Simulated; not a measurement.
Crystal: SiO2 (Cristobalite).

```
CELL_PARAMETERS angstrom
4.98200 0.00000 0.00000
0.00000 4.98200 0.00000
0.00000 0.00000 6.96300
ATOMIC_POSITIONS crystal
Si 0.79897 0.20103 0.75000
Si 0.70103 0.70103 0.50000
Si 0.20103 0.79897 0.25000
Si 0.29897 0.29897 0.00000
O 0.10347 0.23989 0.82187
O 0.26011 0.60347 0.07187
O 0.89653 0.76011 0.32187
O 0.73989 0.39653 0.57187
O 0.60347 0.26011 0.92813
O 0.76011 0.89653 0.67813
O 0.39653 0.73989 0.42813
O 0.23989 0.10347 0.17813
```

```yaml
Program: an electronic-structure code
Task: relaxation of cell and atoms
Functional: PBE
Potentials_or_basis: built-in PAW
Cutoff: "420 eV (not typed: the program's choice for these potentials)"
k_mesh: 5 × 5 × 3
Occupations: fermi-dirac, width 0.05 eV
Spin: no spin polarisation
```

At the start: volume 14.40 Å³/atom.

Question: How do energy, volume and symmetry change on relaxing?

Answer: It ends after 10 steps and the volume is 15.28 Å³/atom (+6.1 %); space group P4_12_12 (No. 92, to 0.05 Å).

The path:
```csv
step,energy change (eV),largest force (eV/Å),volume (Å³)
1,0.0000,0.4092,172.82
2,-0.0775,0.2133,176.25
3,-0.0984,0.0157,179.94
4,-0.0981,0.0111,180.06
5,-0.1284,0.0112,180.06
6,-0.1263,0.0120,181.24
7,-0.1222,0.0013,182.77
8,-0.1317,0.0014,182.77
9,-0.1301,0.0009,183.32
10,-0.1317,0.0009,183.32
```

Final structure:
```
Si O
1.0
     5.08240    0.00000    0.00000
     0.00000    5.08240    0.00000
     0.00000    0.00000    7.09714
Si O
4 8
Cartesian
  4.0357 1.0467 5.3229
  3.5879 3.5879 3.5486
  1.0467 4.0357 1.7743
  1.4945 1.4945 0.0000
  0.4769 1.2254 5.8593
  1.3158 3.0181 0.5365
  4.6055 3.8570 2.3108
  3.7666 2.0643 4.0850
  3.0181 1.3158 6.5607
  3.8570 4.6055 4.7864
  2.0643 3.7666 3.0121
  1.2254 0.4769 1.2378
```

Caveat: the plane-wave basis is chosen anew once the cell has moved, so the energies of steps on either side of that aren't comparable; the pressure holds a Pulay correction of +0.5 GPa for the finite cutoff.

Run time: the PBE cell relaxation behind this (12 atoms in its input) took 26 s on 4 threads of Arm Neoverse V2, with a peak memory of 0.49 GiB. Launch command: `dft run input.yaml --threads 4 --pin off --max-ram 11264MiB --backend cpu --events-out ev --progress --plain --runs-dir out`. The host was shared, so the time is rough. The program was a development build.
